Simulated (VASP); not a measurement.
Here is a VASP 6.6.1 calculation.

Contents of INCAR:

```
SYSTEM = InAg3
ALGO = Normal
EDIFF = 1E-6
ENCUT = 520
GGA = PE
ISIF = 2
ISMEAR = 0
LASPH = .True.
LCHARG = .False.
LREAL = .False.
LWAVE = .False.
NBANDS = 31
NELM = 100
PREC = Accurate
SIGMA = 0.1
```

KPOINTS

```
k-points
0
Gamma
  4 4 4
  0 0 0
```

Contents of POSCAR:

```
InAg3
1.0
    4.1870446200      0.0000000000      0.0000000000
    0.0000000000      4.1870446200      0.0000000000
    0.0000000000      0.0000000000      4.1870446200
In Ag
1 3
Direct
    0.0000000000      0.0000000000      0.0000000000
    0.0000000000      0.5000000000      0.5000000000
    0.5000000000      0.5000000000      0.0000000000
    0.5000000000      0.0000000000      0.5000000000
```

Potentials or basis: VASP PAW PBE potentials, release 64 (In_d, Ag).

Run with:

```console
$ cat potpaw_PBE.64/In_d/POTCAR potpaw_PBE.64/Ag/POTCAR > POTCAR
$ mpirun -np 1 vasp_std > vasp.out
```

**Question.** Predict the band gap on the k mesh.

**Answer.** None (metal or under the smearing width).

**Question.** Estimate the pressure.

**Answer.** 3.4 GPa.

Caveat: the k mesh is coarse (spacing up to 0.38 Å⁻¹), so the values aren't converged.

Run time: the PBE single point behind this (4 atoms in its input) took 8 s on one MPI rank of Intel Xeon 6975P-C (Granite Rapids). The host was shared, so the time is rough.
